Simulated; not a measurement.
LaSF (started from an entry of an open crystallographic database) at its r2SCAN geometry, run at 3 levels of theory. Calculated for a static, non-magnetic cell.

The PBE+SOC input:
```yaml
crystal:
  lattice:
    - [4.0541825073, 0.0, 0.0]
    - [0.0, 4.0541825073, 0.0]
    - [0.0, 0.0, 6.9715860125]
  atoms:
    - { symbol: La, position: [0.5, 0.0, 0.2299285851] }
    - { symbol: La, position: [0.0, 0.5, 0.7700714149] }
    - { symbol: S, position: [0.5, 0.0, 0.651636792] }
    - { symbol: S, position: [0.0, 0.5, 0.348363208] }
    - { symbol: F, position: [0.0, 0.0, 0.0] }
    - { symbol: F, position: [0.5, 0.5, 0.0] }
kpoints:
  mp_grid: { grid: [6, 6, 4] }
  band_path:
    path:
      - [0.0, 0.0, 0.0]
      - [0.0, 0.5, 0.0]
      - [0.5, 0.5, 0.0]
      - [0.0, 0.0, 0.5]
      - [0.0, 0.5, 0.5]
      - [0.5, 0.5, 0.5]
    npoints: 1
hamiltonian:
  xc: pbe
scf:
  occupations: { method: fixed }
  n_extra_bands: 10
magnetization:
  noncollinear: true
  spin_orbit: true
output:
  forces: true
  stress: true
  eigenvalues: true
  write_density: true
  write_potential: true
  elf: true
  volumetric_format: npy
```

Main results, then, where recorded, the levels near the gap in eV from the Fermi energy (columns number the bands from 0), one row a point of the path (Γ, X, M, Z, R, A):
```
Crystal: 6 atoms, lattice volume = 114.588 Å³
Symmetry: 16 space group operations + 16 with time reversal
Magnetic group: BNS 129.412 (UNI 1072)
```
```
Basis set: ecut = 420 eV, 2239 PW (Γ)
k-points: 30 of 144
SCF 1 converged in 12 iterations: F = -15944.763415 eV  dr2 = 5.05e-9
Free energy (F): -15944.763415 eV
Fermi energy:    9.217457 eV
--- Forces (eV/Å), atoms counted from 1 ---
  atom   1  La      0.00000      0.00000      0.15773
  atom   2  La      0.00000      0.00000    -0.15773
  atom   3  S       0.00000      0.00000    -0.07782
  atom   4  S       0.00000      0.00000      0.07782
  atom   5  F       0.00000      0.00000      0.00000
  atom   6  F       0.00000      0.00000      0.00000
--- Stress (GPa, compression-positive) ---
        0.723206       0.000000       0.000000
        0.000000       0.723206       0.000000
        0.000000       0.000000       1.055555
  P = ⅓ Tr σ = 0.8340 GPa (8.340 kbar)
```
```tsv
band_38	band_39	band_40	band_41	band_42	band_43	band_44	band_45	band_46	band_47	band_48	band_49	band_50	band_51	band_52	band_53
-1.352	-1.352	-1.214	-1.214	-0.202	-0.202	-0.052	-0.052	0.000	0.000	1.460	1.460	2.693	2.693	3.045	3.045
-2.143	-2.143	-1.638	-1.638	-1.638	-1.638	-0.956	-0.956	-0.956	-0.956	2.996	2.996	2.996	2.996	3.214	3.214
-2.418	-2.418	-1.242	-1.242	-1.242	-1.242	-0.554	-0.554	-0.554	-0.554	2.984	2.984	2.984	2.984	3.110	3.110
-1.237	-1.237	-1.095	-1.095	-0.726	-0.726	-0.257	-0.257	-0.159	-0.159	1.994	1.994	2.154	2.154	3.057	3.057
-2.342	-2.342	-1.573	-1.573	-1.573	-1.573	-0.893	-0.893	-0.893	-0.893	2.991	2.991	2.991	2.991	3.201	3.201
-2.415	-2.415	-1.068	-1.068	-1.068	-1.068	-0.527	-0.527	-0.527	-0.527	2.980	2.980	2.980	2.980	3.090	3.090
```

PBE+SOC gives a direct gap of 1.46 eV at Γ.

Q: In the first input these blocks are replaced (the band path and keys that only write files left aside):
```yaml
kpoints:
  mp_grid: { grid: [4, 4, 2] }
hamiltonian:
  xc: pbe0
scf:
  occupations: { method: fixed }
  n_extra_bands: 5
```
(magnetization left out)
What comes out?

A:
```
Basis set: ecut = 420 eV, 2239 PW (Γ)
k-points: 12 of 32
SCF 1 stopped early in 4 iterations: F = -15934.105707 eV  dr2 = 6.59e-5
Exchange kernel: α = 0.2500, full range, Wigner–Seitz truncation, v(0) = 8129.5183 eV·Å³, q-mesh 4×4×2
SCF 2 stopped early in 7 iterations: F = -15942.970070 eV  dr2 = 1.45e-5
hybrid outer 1: dexx = +5.605e-2 eV, tail = 1.42e-4 eV
SCF 3 converged in 6 iterations: F = -15942.968335 eV  dr2 = 1.43e-9
hybrid outer 2: dexx = +2.727e-6 eV, tail = 3.15e-8 eV, Δε = 3.75e-3 eV, ΔF = 5.75e-3 eV/Å
Free energy (F): -15942.968335 eV
Fermi energy:    8.221579 eV
--- Forces (eV/Å), atoms counted from 1 ---
  atom   1  La      0.00000      0.00000      0.06665
  atom   2  La      0.00000      0.00000    -0.06665
  atom   3  S       0.00000      0.00000    -0.04346
  atom   4  S       0.00000      0.00000      0.04346
  atom   5  F       0.00000      0.00000      0.00000
  atom   6  F       0.00000      0.00000      0.00000
--- Stress (GPa, compression-positive) ---
       -0.694549       0.000000       0.000000
        0.000000      -0.694549       0.000000
        0.000000       0.000000      -0.260168
  P = ⅓ Tr σ = -0.5498 GPa (-5.498 kbar)
```
```tsv
band_19	band_20	band_21	band_22	band_23	band_24	band_25	band_26
-1.332	-1.332	-0.040	0.000	0.000	3.110	4.814	5.665
-2.387	-1.745	-1.745	-1.001	-1.001	5.693	5.693	6.261
-2.639	-1.359	-1.359	-0.572	-0.572	6.078	6.078	6.491
-1.225	-1.225	-0.733	-0.089	-0.089	3.843	3.877	5.832
-2.593	-1.682	-1.682	-0.955	-0.955	5.906	5.906	6.346
-2.645	-1.207	-1.207	-0.549	-0.549	6.197	6.197	6.478
```
With PBE0 the gap is 3.11 eV and direct, at Γ. The mean pressure at these positions is -0.5 GPa, compression counted positive. The stress of a hybrid is loosely converged here.

Q: In the first input these blocks are replaced (the band path and keys that only write files left aside):
```yaml
kpoints:
  mp_grid: { grid: [4, 4, 2] }
hamiltonian:
  xc: r2scan0
scf:
  occupations: { method: fixed }
  n_extra_bands: 5
```
(magnetization left out)
What comes out?

A:
```
Basis set: ecut = 500 eV, 2961 PW (Γ)
k-points: 12 of 32
SCF 1 stopped early in 5 iterations: F = -15975.442389 eV  dr2 = 4.62e-5
Exchange kernel: α = 0.2500, full range, Wigner–Seitz truncation, v(0) = 8129.5183 eV·Å³, q-mesh 4×4×2
SCF 2 stopped early in 8 iterations: F = -15974.350307 eV  dr2 = 1.87e-6
hybrid outer 1: dexx = +3.459e-2 eV, tail = 1.34e-4 eV
SCF 3 converged in 7 iterations: F = -15974.348549 eV  dr2 = 2.48e-9
hybrid outer 2: dexx = +2.207e-6 eV, tail = 1.64e-8 eV, Δε = 2.89e-3 eV, ΔF = 4.07e-3 eV/Å
Free energy (F): -15974.348549 eV
Fermi energy:    8.102557 eV
--- Forces (eV/Å), atoms counted from 1 ---
  atom   1  La      0.00000      0.00000    -0.04451
  atom   2  La      0.00000      0.00000      0.04451
  atom   3  S       0.00000      0.00000      0.01626
  atom   4  S       0.00000      0.00000    -0.01626
  atom   5  F       0.00000      0.00000      0.00000
  atom   6  F       0.00000      0.00000      0.00000
--- Stress (GPa, compression-positive) ---
       -0.793388       0.000000       0.000000
        0.000000      -0.793388       0.000000
        0.000000       0.000000      -0.642223
  P = ⅓ Tr σ = -0.7430 GPa (-7.430 kbar)
```
```tsv
band_19	band_20	band_21	band_22	band_23	band_24	band_25	band_26
-1.346	-1.346	-0.037	0.000	0.000	3.370	5.086	5.927
-2.406	-1.767	-1.767	-1.002	-1.002	6.001	6.001	6.596
-2.650	-1.368	-1.368	-0.566	-0.566	6.438	6.438	6.867
-1.242	-1.242	-0.707	-0.087	-0.087	4.094	4.155	6.111
-2.604	-1.708	-1.708	-0.967	-0.967	6.238	6.238	6.696
-2.658	-1.228	-1.228	-0.544	-0.544	6.577	6.577	6.858
```
With r2SCAN0 the gap is 3.37 eV and direct, at Γ. The mean pressure at these positions is -0.7 GPa, compression counted positive. The stress of a hybrid is loosely converged here.

The hybrids run on coarser meshes, which limits their stresses and small splittings of levels.

Totals of different functionals, or with and without spin-orbit coupling, can't be compared.

Only the levels marked +SOC include spin-orbit coupling.

The meshes of the hybrids are coarse, so their gaps aren't converged to the digits shown.

Run times: 6 timed runs behind this (inputs of 6 atoms) took 4.6 to 37 s of wall time each (median 18 s), on 2 threads of AMD EPYC 7R13 (Zen 3), plus one NVIDIA H100 GPU for 3 of the runs. Among them: PBE band structure, 5.9 s on 2 threads; PBE relaxation, 16 s on 2 threads; PBE0 single point, 19 s on one NVIDIA H100 GPU, with 2 threads; r2SCAN0 single point, 36 s on one NVIDIA H100 GPU, with 2 threads; r2SCAN relaxation, 37 s on 2 threads. Launch command of the longest: `dft run input.yaml --threads 2 --pin off --max-ram 20275MiB --backend cpu --events-out ev --progress --plain --runs-dir out`. The times give a sense of scale, and aren't a controlled comparison. The hosts were shared, and the program was a development build.
